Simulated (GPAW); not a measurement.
Runs of GPAW 26.7.0 on Zn. The structure is hexagonal, space group P6_3/mmc (No. 194). Conventional cell: a = 2.670 Å, b = 2.670 Å, c = 4.966 Å, α = 90.00°, β = 90.00°, γ = 120.00°. Zn (site symmetry -6m2) is surrounded by 12 Zn at 2.67 to 2.92 Å. 

```csv
task,level,potentials or basis,cell,k mesh,cutoff (eV),smearing,smearing order,band path,band points,supercell,supercell k mesh,grid spacing,gap on the mesh (eV),pressure (GPa)
electron localisation function,r2SCAN,"GPAW PAW data sets (gpaw-data 1.2.1), pw",as given,11 × 11 × 6,600,methfessel-paxton 0.2 eV,1,-,-,-,-,-,none,-4.4
band structure,PBEint,"PAW data sets generated in the run's folder for this functional, pw",as given,8 × 8 × 4,600,fermi-dirac 0.05 eV,-,"GMKGALHA,LM,KH",60,-,-,-,-,(b)
electron localisation function,AM05,"PAW data sets generated in the run's folder for this functional, pw",as given,11 × 11 × 6,600,fermi-dirac 0.05 eV,-,-,-,-,-,-,none,-5.9
band structure,PBE,"GPAW PAW data sets (gpaw-data 1.2.1), pw",as given,8 × 8 × 4,600,fermi-dirac 0.05 eV,-,"GMKGALHA,LM,KH",80,-,-,-,-,(a)
phonons,vdW-DF-cx,"GPAW PAW data sets (gpaw-data 1.2.1), fd",atoms relaxed,11 × 11 × 6,-,fermi-dirac 0.05 eV,-,-,-,1 × 1 × 1,11 × 11 × 6,0.16 Å,none,-
single point,LDA,"the program's PAW data sets (release 1.2.1) made for this functional, pw",as given,11 × 11 × 6,600,gaussian 0.02 eV,-,-,-,-,-,-,none,-9.4
relaxation of cell and atoms,PBEint,"PAW data sets generated in the run's folder for this functional, pw",relaxed,8 × 8 × 4,600,fermi-dirac 0.05 eV,-,-,-,-,-,-,none,0.0
```

Alike in all rows: no spin polarisation.

Question: Estimate the missing entries.

Answer: (a) -0.9; (b) -4.2.

Caveats: the PAW data sets were made with another functional, which shifts forces and pressure a little (some runs); this smearing can pin the Fermi level at a band edge (some runs); the real-space grid changes only in steps as the cell moves (some runs).

A k mesh can miss the band edges.

A gap of «none» marks a metal or a gap under the smearing width.

Not every run made on this cell is shown here.

Run times: 7 timed runs behind this needed 25 s to 22 min of wall time each (median 34 s), on one thread of various Arm Neoverse and Intel Xeon processors. Of these: PBEint band structure (2 atoms), 25 s; PBE band structure (2 atoms), 27 s; LDA single point (2 atoms), 32 s; PBEint cell relaxation (2 atoms), 91 s; vdW-DF-cx phonon run, 22 min. This isn't a like-for-like benchmark. The hosts were shared with other jobs, which can slow a run.
